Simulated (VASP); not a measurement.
A calculation with VASP 6.6.1 of MgAu (ASE script, structure by space group and Wyckoff sites):

The input run.py:

```python
from ase.calculators.vasp import Vasp
from ase.dft.bandgap import bandgap
from ase.spacegroup import crystal

atoms = crystal(
    ['Au', 'Mg'],
    basis=[[0.0, 0.0, 0.0], [0.5, 0.5, 0.5]],
    spacegroup=221,
    setting=1,
    cellpar=[3.259, 3.259, 3.259, 90.0, 90.0, 90.0],
    primitive_cell=True,
)
calc = Vasp(
    directory='calc',
    xc='rpbe',
    pp='PBE',
    setups='recommended',
    pp_version='54',
    prec='Accurate',
    encut=520,
    ediff=1e-07,
    ismear=0,
    sigma=0.02,
    lreal=False,
    lasph=True,
    nelm=60,
    algo='Fast',
    isif=2,
    lwave=False,
    lcharg=True,
    lelf=True,
    lvhar=True,
    kpts=[8, 8, 8],
    gamma=True,
    nbands=14,
)
atoms.calc = calc

print('energy (eV):', atoms.get_potential_energy())
print('free energy (eV):', atoms.get_potential_energy(force_consistent=True))
print('forces (eV/A):')
print(atoms.get_forces())
print('stress (eV/A^3, Voigt):', atoms.get_stress())
print('Fermi level (eV):', calc.get_fermi_level())
gap, top, bottom = bandgap(calc)
print('band gap (eV):', gap, 'from (spin, k, band)', top, 'to', bottom)
```

Potentials or basis: VASP PAW PBE potentials, release 54 (Au, Mg).

The run is started by

```bash
$ python run.py
```

Q: Write the same calculation in another form: native input, structure from a POSCAR.

A: As run:

Contents of INCAR:

```
PREC     = Accurate       # precision mode
ENCUT    = 520            # plane-wave cutoff, eV
EDIFF    = 1E-6           # SCF threshold, eV
ISMEAR   = 0              # smearing method
SIGMA    = 0.02           # smearing width, eV
LREAL    = False          # projectors in reciprocal space
LASPH    = True           # aspherical terms in the spheres
NELM     = 60             # most SCF steps
ALGO     = Fast           # electronic algorithm
ISIF     = 2              # what is computed and relaxed
LWAVE    = False          # write WAVECAR
LCHARG   = False          # write CHGCAR
GGA      = RP             # functional
```

The input KPOINTS:

```
Automatic mesh
0
Gamma
  8 8 8
```

Contents of POSCAR:

```
MgAu
3.259
    1.000000000000      0.000000000000      0.000000000000
    0.000000000000      1.000000000000      0.000000000000
    0.000000000000      0.000000000000      1.000000000000
Au Mg
1 1
Direct
    0.0000000000      0.0000000000      0.0000000000
    0.5000000000      0.5000000000      0.5000000000
```

Potentials or basis: VASP PAW PBE potentials, release 54 (Au, Mg).

The run is started by

```sh
$ cat potpaw_PBE.54/Au/POTCAR potpaw_PBE.54/Mg/POTCAR > POTCAR
$ mpirun -np 1 vasp_std > vasp.out
```

Both were run:

|  | ASE script, structure by space group and Wyckoff sites | native input, structure from a POSCAR |
| --- | --- | --- |
| Pressure | 6.5 GPa | 6.7 GPa |
| Band gap on the k mesh | none (metal or under the smearing width) | none (metal or under the smearing width) |

Keys that steer only the numerical path or the files written may differ.

Caveat: the PAW data sets were made with another functional, which shifts forces and pressure a little.

Cost: of two timed runs behind this (RPBE single point; inputs of 2 atoms), the shorter took 7.1 s of wall time and the longer 14 s, on one MPI rank of Intel Xeon Platinum 8259CL (Skylake/Cascade Lake). The hosts were shared with other jobs.
